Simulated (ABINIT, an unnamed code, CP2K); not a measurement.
## The equilibrium volume of YS

Symmetry: Fm-3m, No. 225, cubic system. The conventional cell has a = 5.487 Å, b = 5.487 Å, c = 5.487 Å, α = 90.00°, β = 90.00°, γ = 90.00°. Y (site symmetry m-3m) is surrounded by 6 S at 2.74 Å. S (site symmetry m-3m) has 6 Y at 2.74 Å as nearest neighbours.

```tsv
rung	level	program and potentials	cutoff (eV)	k mesh	smearing	task	core time	chip	equilibrium volume (Å³/atom)	notes
GGA	PBEsol	unnamed code, all-electron LAPW, scalar-relativistic	-	8 × 8 × 8	fermi-dirac 0.05	equation of state	55 s	AMD EPYC 7R43 Zen 3	20.36	-
GGA	PBEsol	ABINIT, PseudoDojo NC SR PBEsol v0.4.1 standard	980	6 × 6 × 6	fermi-dirac 0.05	relaxation of cell and atoms	-	Arm Neoverse V1	20.33	-
LDA	LDA	ABINIT, PseudoDojo NC SR LDA v0.4 stringent	980	6 × 6 × 6	fermi-dirac 0.05	relaxation of cell and atoms	-	Intel Xeon Platinum 8259CL Skylake/Cascade Lake	(a)	-
LDA	LDA	CP2K, GTH_POTENTIALS Y GTH-PADE-q11, S GTH-PADE-q6; TZVP-MOLOPT-PBE-GTH basis	-	8 × 8 × 8	fermi-dirac 0.026	equation of state	-	Arm Neoverse V1	19.80	atomic basis
meta-GGA	r2SCAN	CP2K, POTENTIAL_UZH Y GTH-SCAN-q11, S GTH-SCAN-q6; TZVP-MOLOPT-SCAN-GTH basis	-	8 × 8 × 8	fermi-dirac 0.05	equation of state	-	Arm Neoverse V1	21.09	atomic basis
```

Times are single runs on shared hosts, so they are rough. All rows: no spin polarisation. Smearing widths are in eV. For a metal such meshes aren't converged. Meshes differ between rows, which moves values too. Meshes are those of the run's cell of 2 atoms unless a note names another. Relaxations start from the cell shown or near it and stop with a little pressure left. Runs on faulty files, with rough fits or with known faults for this quantity aren't shown. PBE isn't shown for this crystal. No row holds spin-orbit coupling.

Task: Estimate the value left out from the other rows.

Result: (a) 19.87 Å³/atom.
